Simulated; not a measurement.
**Band structure of Ti₂O**

```yaml
crystal:
  lattice:
    - [2.91940, 0.00000, 0.00000]
    - [-1.45970, 2.52827, 0.00000]
    - [0.00000, 0.00000, 4.71300]
  atoms:
    - { symbol: Ti, position: [0.66667, 0.33333, 0.27874] }
    - { symbol: Ti, position: [0.33333, 0.66667, 0.72126] }
    - { symbol: O, position: [0.00000, 0.00000, 0.00000] }
```

Atoms are numbered in the order listed.

Conventional cell: a = 2.919 Å, b = 2.919 Å, c = 4.713 Å, α = 90.00°, β = 90.00°, γ = 120.00°. Ti (atom 1) is surrounded by 3 O at 2.14 Å. O (atom 3) has 6 Ti at 2.14 Å as nearest neighbours.

The cell comes from COD entry 1532773, which wasn't checked; take it as a given geometry.

Computed with DFT, PBEsol, all-electron LAPW, scalar-relativistic.

Settings: a Γ-centred 13×13×7 k mesh, Fermi–Dirac smearing of 0.05 eV, basis error target 1 meV/atom, no spin polarisation.

Points in fractions of the reciprocal vectors of this cell: Γ (0, 0, 0), M (0.5, 0, 0), K (0.333, 0.333, 0), A (0, 0, 0.5), L (0.5, 0, 0.5), H (0.333, 0.333, 0.5). The path runs Γ–M–K–Γ–A–L–H–A–L. Energies are in eV from the Fermi level; (×n) counts levels within 4 meV of each other, which need not be degenerate by symmetry.

Question: Is there a gap?

Answer: none: bands cross the Fermi level, a metal.

Question: List the levels between -5 and 0.5 eV at the symmetry points.

Answer: 
Γ: -3.75, -0.45, 0.33, 0.42 (×2)
M: -2.89, -1.41, -0.49
K: -2.04, -1.27 (×2)
A: -2.06, -1.61, 0.06 (×2)
L: -1.65, -1.45, -0.66, -0.46
H: -1.68, -0.87 (×2)

The run behind this (3 atoms in its input) needed 59 s (wall time) on one thread of Arm Neoverse V2, with a peak memory of 0.61 GiB. Launch command: `dft run input.yaml --threads 1 --pin off --max-ram 4096MiB --backend cpu --events-out ev --progress --plain --runs-dir out`. The host was shared, so the time is rough. The program was a development build.
